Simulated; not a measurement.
**Li2O: the band gap up the ladder of functionals**

The task here is to estimate one member of a computed series from the others.

Program: an electronic-structure code. PAW datasets, plane waves. (Simulation; spin polarisation is off.)

## The system as given

The cell was relaxed beforehand with r2SCAN.

It is orthorhombic, Pnma (No. 62); a = 5.054 Å, b = 3.090 Å, c = 5.812 Å in the conventional setting, 7.56 Å³ an atom. Around Li lie 3 O at 1.94–2.07 Å; around Li lie 4 O at 1.94–1.96 Å; around O lie 7 Li at 1.94–2.07 Å.

Structure file:

```cif
data_structure
_symmetry_space_group_name_H-M 'P 1'
_symmetry_Int_Tables_number 1
_cell_length_a 5.0544
_cell_length_b 3.0896
_cell_length_c 5.8125
_cell_angle_alpha 90.000
_cell_angle_beta 90.000
_cell_angle_gamma 90.000
_cell_volume 90.77
loop_
_atom_site_label
_atom_site_type_symbol
_atom_site_fract_x
_atom_site_fract_y
_atom_site_fract_z
_atom_site_occupancy
Li1 Li 0.01099 0.25000 0.15902 1
Li2 Li 0.14101 0.25000 0.57994 1
Li3 Li 0.35899 0.75000 0.07994 1
Li4 Li 0.48901 0.75000 0.65902 1
Li5 Li 0.51099 0.25000 0.34098 1
Li6 Li 0.64101 0.25000 0.92006 1
Li7 Li 0.85899 0.75000 0.42006 1
Li8 Li 0.98901 0.75000 0.84098 1
O1 O 0.24591 0.75000 0.40049 1
O2 O 0.25409 0.25000 0.90049 1
O3 O 0.74591 0.75000 0.09951 1
O4 O 0.75409 0.25000 0.59951 1
```

The first run:

File input.yaml:

```yaml
crystal:
  lattice:
    - [5.054418418, 0.0, 0.0]
    - [0.0, 3.0895905137, 0.0]
    - [0.0, 0.0, 5.8124948957]
  atoms:
    - { symbol: Li, position: [0.0109853982, 0.25, 0.1590225697] }
    - { symbol: Li, position: [0.1410107637, 0.25, 0.5799437967] }
    - { symbol: Li, position: [0.3589892363, 0.75, 0.0799437967] }
    - { symbol: Li, position: [0.4890146018, 0.75, 0.6590225697] }
    - { symbol: Li, position: [0.5109853982, 0.25, 0.3409774303] }
    - { symbol: Li, position: [0.6410107637, 0.25, 0.9200562033] }
    - { symbol: Li, position: [0.8589892363, 0.75, 0.4200562033] }
    - { symbol: Li, position: [0.9890146018, 0.75, 0.8409774303] }
    - { symbol: O, position: [0.245910882, 0.75, 0.4004942292] }
    - { symbol: O, position: [0.254089118, 0.25, 0.9004942292] }
    - { symbol: O, position: [0.745910882, 0.75, 0.0995057708] }
    - { symbol: O, position: [0.754089118, 0.25, 0.5995057708] }
kpoints:
  mp_grid: { grid: [6, 8, 4] }
  band_path:
    path:
      - [[0.0, 0.0, 0.0], [0.5, 3.193420962931e-34, 2.463773409512e-35], [0.5, 0.5, -3.034751797731e-18], [-5.041471677936e-50, 0.5, -3.034751797731e-18], [0.0, 0.0, 0.0], [5.587731584585e-52, -3.429140263589e-36, 0.5], [0.5, 3.643963845739e-34, 0.5], [0.5, 0.5, 0.5], [-1.815811031618e-50, 0.5, 0.5], [5.587731584585e-52, -3.429140263589e-36, 0.5]]
      - [[0.5, 3.193420962931e-34, 2.463773409512e-35], [0.5, 3.643963845739e-34, 0.5]]
      - [[-5.041471677936e-50, 0.5, -3.034751797731e-18], [-1.815811031618e-50, 0.5, 0.5]]
      - [[0.5, 0.5, -3.034751797731e-18], [0.5, 0.5, 0.5]]
    npoints: 10
hamiltonian:
  xc: pbe
scf:
  occupations: { method: fermi_dirac, width: 0.02 }
  n_extra_bands: 7
output:
  forces: true
  stress: true
  eigenvalues: true
```

Steps of the session up to this table: PBE band path; r2SCAN at the same geometry; HSE06; PBE0.

One table of the session follows, with a row left open; its other results are not shown here.

```
 level  gap (eV)
   PBE      5.78
r2SCAN      6.58
 HSE06         ?
  PBE0      8.24
```

Q: Estimate the row for HSE06 from the others.

The run gave: gap (eV): 7.49. In the column «gap (eV)» it lies between r2SCAN (6.58) and PBE0 (8.24).

Meshes: PBE 6×8×4, r2SCAN 6×8×4, HSE06 4×6×4, PBE0 4×6×4

The gap runs from 5.78 eV (PBE) to 8.24 eV (PBE0). PBE reaches 77 % of the HSE06 value, and r2SCAN 88 %. PBE0 lies 0.75 eV above HSE06, which differs from it by screening the long-range exchange.

To keep in mind: Warnings in the runs' records: stress exchange threshold loose, stress scf threshold loose.

Wall time of the runs with 12 atoms in the input: PBE band structure, 19 s; r2SCAN single point, 26 s; PBE0 single point, 62 s; HSE06 single point, 2 min. They ran on one NVIDIA H100 GPU, with 2 threads of AMD EPYC 7R13 (Zen 3). Each time covers all that its run computed. The hosts were shared, so the times are rough. The program was a development build.
